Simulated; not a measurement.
WO3: where the heat goes in a short trajectory

These are results of DFT PBE, scalar-relativistic, plane waves, PAW, not measurements. Settings: plane waves to 420 eV, k-mesh 2×2×2 (shifted by 0.5, 0.5, 0.5 steps), Fermi–Dirac smearing 0.026 eV. The mesh is coarse. Spin–orbit coupling is left out, which can shift energies with elements as heavy as these. No spin polarisation.

16 atoms start on the lattice sites below (V = 227.2 Å³, 1.00 times the source cell's; static pressure -0.26 GPa, largest force component 0.01 eV/Å) with velocities drawn for 300 K; Langevin thermostat aiming at the same temperature, fixed cell, 289 steps of 2 fs.

```
W O
1.0
     5.31895    0.00000    0.00000
     0.00000    5.31895    0.00000
     0.00000    0.00000    8.03156
W O
4 12
Direct
  0.50000 0.00000 0.28461
  0.00000 0.50000 0.21539
  0.00000 0.50000 0.71539
  0.50000 0.00000 0.78461
  0.22603 0.77397 0.25000
  0.72603 0.72603 0.25000
  0.77397 0.22603 0.25000
  0.27397 0.27397 0.25000
  0.27397 0.72603 0.75000
  0.77397 0.77397 0.75000
  0.72603 0.27397 0.75000
  0.22603 0.22603 0.75000
  0.50000 0.00000 0.00270
  0.00000 0.50000 0.49730
  0.00000 0.50000 0.99730
  0.50000 0.00000 0.50270
```

| t (fs) | T (K) | kinetic energy (meV/atom) | potential energy over the first frame (meV/atom) | P with the kinetic part (GPa) |
| --- | --- | --- | --- | --- |
| 0.0 | 281 | 36.4 | 0.0 | 0.01 |
| 40.0 | 206 | 26.7 | 23.8 | 1.49 |
| 80.0 | 316 | 40.9 | 28.9 | 1.59 |
| 120.0 | 336 | 43.4 | 43.9 | 1.98 |
| 160.0 | 355 | 45.9 | 36.7 | 1.76 |
| 200.0 | 334 | 43.2 | 36.5 | 0.47 |
| 240.0 | 316 | 40.9 | 29.8 | 0.54 |
| 280.0 | 273 | 35.3 | 34.0 | -1.63 |
| 320.0 | 174 | 22.5 | 35.5 | -2.32 |
| 360.0 | 238 | 30.8 | 32.4 | -2.67 |
| 400.0 | 188 | 24.3 | 31.6 | -0.70 |
| 440.0 | 304 | 39.2 | 31.6 | -2.34 |
| 480.0 | 269 | 34.8 | 35.9 | -1.48 |
| 520.0 | 329 | 42.5 | 31.0 | -1.40 |
| 560.0 | 257 | 33.2 | 35.6 | 1.36 |

T counts 3N degrees of freedom. Means over every step of the second half, not only the rows shown: T = 281 K, kinetic energy 36.4 meV/atom, potential energy 32.9 meV/atom, P = -0.17 GPa.

**Question.** Does the potential energy follow equipartition for harmonic vibrations?

**Answer.** In a harmonic crystal each vibration holds as much potential as kinetic energy on average; T is counted on all 3N degrees of freedom here, and the thermostat also drives the centre of mass, which has no potential energy, so the share is (N − 1)/N of the kinetic energy, 34.1 meV/atom. The run has 32.9, a ratio of 0.96. That is near one, as for a crystal vibrating about its sites. So short a run gives a rough mean.

**Question.** Split the rise of pressure into the kinetic part and the rest. Can a thermal Grüneisen parameter be estimated?

**Answer.** The program counts the kinetic part as N k_B T/V = 0.27 GPa. The pressure lies 0.09 GPa over the static one in all, so the forces add -0.18 GPa. For a harmonic mode with ω ∝ V^(−γ) and an amplitude that scales with the cell, the forces add (2γ − 2/3)U/V, which needs no equipartition; when U equals the kinetic energy K, this and the kinetic part 2K/(3V) sum to the Mie–Grüneisen γE_th/V. With U = N × 32.9 meV, γ = 1/3 + V ΔP_forces/(2U) = 0.09, for harmonic vibrations a mean over the modes weighted by their potential energy, for uniform scaling of the cell (in a layered or otherwise anisotropic crystal this differs from γ under hydrostatic pressure). Most solids fall between 1 and 3, and tetrahedral, framework and layered ones often lower; anharmonic motion and pressure swings in a cell of 16 atoms make this value uncertain by tenths or more. The mean pressure differs by 0.4 GPa between the two halves of this window, worth 0.6 in γ, so slow motion isn't averaged out and the value is a rough guess.

Cost: 1 run of about 42 core-minutes (earlier runs that led there not counted), on Intel Xeon Processor @ 2.70GHz (shared hosts).